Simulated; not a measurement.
# VSe2 under changes of volume

One of the cells (19.533 Å³/atom); the others are scaled copies at fixed shape and fractional positions:

```xyz
3
Lattice="3.3325 0.0000 0.0000 -1.6662 2.8860 0.0000 0.0000 0.0000 6.0928" Properties=species:S:1:pos:R:3 pbc="T T T"
Se    1.6662    0.9620    4.5696
Se    0.0000    1.9240    1.5232
V     0.0000    0.0000    0.0000
```

* Program: an electronic-structure code
* Functional: r2SCAN
* Dispersion: D4
* Potentials or basis: built-in PAW
* Cutoff: 500 eV (not typed: the program's choice for these potentials)
* k mesh: 9 × 9 × 5
* Occupations: fermi-dirac, width 0.05 eV
* Spin: collinear spin, ferromagnetic start
* Starting moments: [0.0, 0.0, 2.0] μB

```tsv
volume (Å³/atom)	energy over the lowest point (meV/atom)	pressure (GPa)	moment (μB per cell)	largest force (eV/Å)
18.736	?	?	?	?
19.134	28.33	6.8	0.94	0.647
19.533	14.08	4.8	1.01	0.396
19.931	4.68	2.9	1.05	0.169
20.330	0.00	1.0	1.06	0.039
```

What does the run at 18.736 Å³/atom give?

Energy over the lowest point 47.67 meV/atom; pressure 9.1 GPa; moment 0.87 μB per cell; largest force 0.924 eV/Å.

Worked out: A Birch-Murnaghan fit of order 2 (a polynomial in V^(-2/3)) to the other rows has its minimum at 20.59 Å³/atom, just outside them, with B0 = V·E''(V) = 80 GPa at fixed shape and positions, which overstates the stiffness. It gives 48.16 meV/atom at 18.736 Å³/atom, against the run's 47.67, and -dE/dV = 9.2 GPa, against 9.1. A parabola through the other rows of the moment, of slope 0.288 μB per Å³/atom there, extrapolates to 0.84 μB, against the run's 0.87.

Energies are extrapolated to zero smearing.

Caveats: the magnetic or orbital state may not be the lowest; the PAW data sets come from PBE, with cores solved anew for the run's functional, which leaves a small shift of forces and pressure.

Run times: 5 timed runs behind this (r2SCAN+D4 single point; inputs of 3 atoms) needed 12 to 15 s of wall time each (median 13 s), on 2 threads of Intel Xeon 6975P-C (Granite Rapids). Launch command: `dft run input.yaml --threads 2 --pin off --max-ram 5120MiB --backend cpu --events-out ev --progress --plain --runs-dir out`. The hosts were shared, so the times are rough. The program was a development build.
